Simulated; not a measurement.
Geometry optimisation: input, command and trajectory.

```yaml
crystal:
  lattice:
    - [4.3311900737, 0.0, 0.0]
    - [-2.1655950369, 3.7509206324, 0.0]
    - [0.0, 0.0, 4.294088921]
  atoms:
    - { symbol: "Y", position: [0.0, 0.0, 0.0] }
    - { symbol: Ga, position: [0.3333333333, 0.6666666667, 0.5] }
    - { symbol: Ga, position: [0.6666666667, 0.3333333333, 0.5] }
basis:
  ecutwfc: 420
kpoints:
  mp_grid: { grid: [12, 12, 10] }
hamiltonian:
  xc: pbe
scf:
  occupations: { method: gaussian, width: 0.1 }
output:
  forces: true
  stress: true
  eigenvalues: true
relax:
  adjacent_minimum: "off"
  f_tol: 0.01
  max_steps: 30
  cell: { stress_tol: 0.1, fix: [volume] }
```

```bash
dft run input.yaml --threads 1 --pin off --max-ram 2560MiB --backend cpu --events-out ev --progress --plain --runs-dir out
```

Method: DFT PBE, scalar-relativistic, plane waves, PAW.

The volume is held at 1.1 times that of the relaxed cell.

Of 3 frames 3 are shown, positions in Å and forces in eV/Å; the SCF threshold varies from step to step. Steps run on the plane waves of an earlier cell, with a Pulay correction in the pressure. The basis is chosen afresh for the last frame, the zero of the energies, and at times for earlier ones too; energy and pressure step there, also at an unchanged geometry.

```xyz
3
Lattice="4.3312 0.0000 0.0000 -2.1656 3.7509 0.0000 0.0000 0.0000 4.2941" Properties=species:S:1:pos:R:3:forces:R:3 pbc="T T T" step=1 free_energy_over_end_meV_per_atom=0.34 pressure_GPa=-5.73
Y     0.0000    0.0000    0.0000    0.0000    0.0000    0.0000
Ga    0.0000    2.5006    2.1470    0.0000    0.0000    0.0000
Ga    2.1656    1.2503    2.1470    0.0000    0.0000    0.0000
3
Lattice="4.3184 0.0000 0.0000 -2.1592 3.7398 0.0000 0.0000 0.0000 4.3196" Properties=species:S:1:pos:R:3:forces:R:3 pbc="T T T" step=2 free_energy_over_end_meV_per_atom=0.00 pressure_GPa=-5.60
Y     0.0000    0.0000    0.0000    0.0000    0.0000    0.0000
Ga    0.0000    2.4932    2.1598    0.0000    0.0000    0.0000
Ga    2.1592    1.2466    2.1598    0.0000    0.0000    0.0000
3
Lattice="4.3184 0.0000 0.0000 -2.1592 3.7398 0.0000 0.0000 0.0000 4.3196" Properties=species:S:1:pos:R:3:forces:R:3 pbc="T T T" step=3 free_energy_over_end_meV_per_atom=0.00 pressure_GPa=-5.60
Y     0.0000    0.0000    0.0000    0.0000    0.0000    0.0000
Ga    0.0000    2.4932    2.1598    0.0000    0.0000    0.0000
Ga    2.1592    1.2466    2.1598    0.0000    0.0000    0.0000
```

It took 38 s on 1 thread of Intel(R) Xeon(R) Platinum 8259CL CPU @ 2.50GHz (Skylake/Cascade Lake), on a shared host, peak memory 0.58 GiB.